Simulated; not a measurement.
An input and the part of its output that reports the observables at the nuclei.

The start is a COD entry.

```yaml
crystal:
  lattice:
    - [3.9998, 0.0, 0.0]
    - [0.0, 3.9998, 0.0]
    - [0.0, 0.0, 4.018]
  atoms:
    - { symbol: Ba, position: [0.0, 0.0, 0.0] }
    - { symbol: Ti, position: [0.5, 0.5, 0.482] }
    - { symbol: O, position: [0.5, 0.5, 0.016] }
    - { symbol: O, position: [0.5, 0.0, 0.515] }
    - { symbol: O, position: [0.0, 0.5, 0.515] }
kpoints:
  mp_grid: { grid: [8, 8, 8] }
scf:
  occupations: { method: fermi_dirac, width: 0.02 }
hamiltonian:
  xc: pbe
  pseudopotentials: { kind: paw }
output:
  forces: true
  stress: true
  populations: true
  efg:
    quadrupole_moments_barn: { Ba: 0.236, Ti: 0.247, O: -0.02558 }
    contact_densities: true
  write_density: true
  write_potential: true
  elf: true
  volumetric_format: npy
relax:
  f_tol: 0.02
  max_steps: 60
```

```sh
dft run input.yaml --threads 1 --pin off --max-ram 3072MiB --backend cpu --events-out ev --progress --plain --runs-dir out
```

The run relaxes the ions first, and the block belongs to the relaxed positions.

Of the output, the block on the nuclei alone is shown; the set-up, the SCF iterations, energies, forces and stress are cut. One atom of each set with nearly equal values is shown.

```
--- PAW observables at the nuclei: V_zz in 10²¹ V/m², potentials from the cell's mean, atoms counted from 1 ---
  atom   1  Ba V_zz =    -0.693826   η = 0.0000   by run symmetry: allowed   C_q = -3.9593 MHz
            electrostatic potential = -9627.886681 V   contact ρ = 2065457.774798 e/Å³
  atom   2  Ti V_zz =    -0.104997   η = 0.0000   by run symmetry: allowed   C_q = -0.6271 MHz
            electrostatic potential = -2530.220629 V   contact ρ = 56791.290532 e/Å³
  atom   3  O  V_zz =    +1.585029   η = 0.0000   by run symmetry: allowed   C_q = -0.9804 MHz
            electrostatic potential = -627.947660 V   contact ρ = 2157.687013 e/Å³
  atom   4  O  V_zz =    +2.795764   η = 0.0465   by run symmetry: allowed   C_q = -1.7292 MHz
            electrostatic potential = -628.082134 V   contact ρ = 2157.351221 e/Å³
```

The relaxation (6 steps) took 47 s of wall time (47 s of CPU time) and 0.58 GiB at its peak, on 1 thread of Intel Xeon Platinum 8488C (Sapphire Rapids) (x86_64; 16 cores open to the job, memory cap 3.0 GiB, no GPU), a shared host with a load of 0.3 a core.

At this cell the principal stresses reach 5 GPa in size with PBE, which can matter for small gradients. Without spin–orbit coupling (the program notes it for Ba) the gradients can shift by some per cent, and by up to a factor of two, as the program warns.
